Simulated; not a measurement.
A run of the program is set up as follows.

File input.yaml:

```yaml
crystal:
  lattice: { a: 4.4582987787, b: 4.4582987787, c: 4.4582987787, alpha: 109.4712206345, beta: 109.4712206345, gamma: 109.4712206345 }
  atoms:
    - { symbol: Ra, position: [0.0, 0.0, 0.0], spin: 0.26 }
kpoints:
  mp_grid: { grid: [5, 5, 5] }
scf:
  occupations: { method: fermi_dirac, width: 0.1 }
hamiltonian:
  xc: pbe
  pseudopotentials: { kind: all_electron, lapw: { basis_error: 0.001 } }
magnetization:
  spin_polarized: true
output:
  forces: true
  stress: true
elastic:
  mode: clamped_ion
  stencil: two_point
```

Potentials or basis: all-electron LAPW, scalar-relativistic.

Launch:

```sh
$ dft run input.yaml --threads 1 --pin off --max-ram 2560MiB --backend cpu --events-out ev --progress --plain --runs-dir out
```

Problem. What does it give for the Voigt bulk modulus?

Solution. 8 GPa.

Problem. Predict the absolute moment.

Solution. 0.00 μB per cell.

Problem. What does it give for the band gap on the k mesh?

Solution. None (metal or under the smearing width).

Problem. Estimate the net moment.

Solution. 0.00 μB per cell.

Elastic tensor in Voigt notation (GPa, in the Cartesian axes of the cell as first typed):
```
20  1  1  0  0  0
 1 18  4  0  0 -4
 1  4 18  0  0  4
 0  0  0  7  4  0
 0  0  0  4  4  0
 0 -4  4  0  0  4
```

Caveat: the program listed the state as in doubt; elastic constants of metals need much finer meshes, so these are rough; spin-orbit coupling is left out, which moves the levels of the heavy elements.

The PBE elastic-constant run behind this took 26 s of wall time on one thread of Intel Xeon Platinum 8375C (Ice Lake), with a peak memory of 0.35 GiB. The host was shared, and the program was a development build.
